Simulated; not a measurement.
## LuTe: pressure against volume, fitted

```xyz
2
Lattice="0.0000 2.9805 2.9805 2.9805 0.0000 2.9805 2.9805 2.9805 0.0000" Properties=species:S:1:pos:R:3 pbc="T T T"
Lu    0.0000    0.0000    0.0000
Te    2.9805    2.9805    2.9805
```

Atom numbers follow the list: Lu1, Te2.

Conventional cell: a = 5.961 Å, b = 5.961 Å, c = 5.961 Å, α = 90.00°, β = 90.00°, γ = 90.00°. Lu (atom 1) has 6 Te at 2.98 Å as nearest neighbours. Te (atom 2) is surrounded by 6 Lu at 2.98 Å.

The cell is COD entry 1538178, as deposited and not checked against the literature; nothing was relaxed.

No spin–orbit coupling, which matters for the heavy atoms here.

Level of theory: DFT, PBEsol, all-electron LAPW, scalar-relativistic.

Settings: a Γ-centred 12×12×12 k mesh, Fermi–Dirac smearing of 0.03 eV, basis error target 1 meV/atom, no spin polarisation.

The cell is scaled evenly. Fractional coordinates are held (clamped ions).

```tsv
V (Å³/atom)	P (GPa)
25.418	2.81
25.947	1.12
26.212	0.35
26.477	-0.39
26.742	-1.09
27.006	-1.74
27.536	-2.94
28.066	-4.03
```

(1) Fit a third-order Birch–Murnaghan curve to the pressures.

(2) Predict the pressure at the withheld volume, 24.888 Å³/atom.

Answers

(1) P = (3B0/2)(y^(7/2) − y^(5/2))[1 + (3/4)(B0′ − 4)(y − 1)] with y = (V0/V)^(2/3) fits within 0.01 GPa for V0 = 26.335 Å³/atom, B0 = 73.1 GPa and B0′ = 4.57.

(2) There y = 1.0384, so the fit gives 4.70 GPa; the run gave 4.68 GPa.

Time and hardware: 9 timed runs behind this (inputs of 2 atoms) took 28 to 36 s of wall time each (median 29 s), on one thread of Arm Neoverse V2. Launch command: `dft run input.yaml --threads 1 --pin off --max-ram 3072MiB --backend cpu --events-out ev --progress --plain --runs-dir out`. The hosts were shared, and the program was a development build.
